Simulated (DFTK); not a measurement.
**TlBr under changes of volume**

One of the cells (31.522 Å³/atom); the others are scaled copies at fixed shape and fractional positions:

```
Tl Br
1.0
     3.98000    0.00000    0.00000
     0.00000    3.98000    0.00000
     0.00000    0.00000    3.98000
Tl Br
1 1
Direct
  0.00000 0.00000 0.00000
  0.50000 0.50000 0.50000
```

| Property | Result |
| --- | --- |
| Program | DFTK 0.8.2 |
| Functional | PBEsol |
| Potentials or basis | dojo.nc.sr.pbesol.v0_4_1.standard.upf (PBEsol) |
| Cutoff | 1007 eV |
| k mesh | 7 × 7 × 7 |
| Occupations | fermi-dirac, width 0.05 eV |
| Spin | no spin polarisation |

| volume (Å³/atom) | energy over the lowest point (meV/atom) | pressure (GPa) | gap on the mesh (eV) |
| --- | --- | --- | --- |
| 29.631 | 0.07 | 0.3 | 2.11 |
| 30.262 | 0.00 | -0.3 | 2.14 |
| 30.892 | 2.04 | -0.8 | 2.17 |
| 31.522 | 5.93 | -1.2 | 2.19 |
| 32.153 | 11.43 | -1.6 | 2.22 |
| 32.783 | ? | ? | ? |
| 33.414 | 26.52 | -2.2 | 2.27 |

**Question.** What does the run at 32.783 Å³/atom give?

**Answer.** Energy over the lowest point 18.36 meV/atom; pressure -1.9 GPa; gap on the mesh 2.25 eV.

Worked out: A Birch-Murnaghan fit of order 3 (a polynomial in V^(-2/3)) to the other rows has its minimum at 29.96 Å³/atom with B0 = V·E''(V) = 27 GPa and B' = 5.2. It gives 18.35 meV/atom at 32.783 Å³/atom, against the run's 18.36, and -dE/dV = -1.9 GPa, against -1.9. A straight line through the other rows of the gap, of slope 1.32 eV per unit of ln V (its deformation potential), gives 2.24 eV, against the run's 2.25.

Energies are extrapolated to zero smearing.

Caveats: spin-orbit coupling is left out, which as a rule narrows the gap of such compounds by several tenths of an eV; an odd mesh through Γ misses points on the zone boundary, where band edges often lie.

Cost: 7 timed runs behind this (PBEsol single point; inputs of 2 atoms) needed 68 to 97 s of wall time each (median 79 s), on one thread of Intel Xeon Platinum 8375C (Ice Lake). Launch command: `julia --threads=1 run.jl`. The hosts were shared with other jobs, which can slow a run.
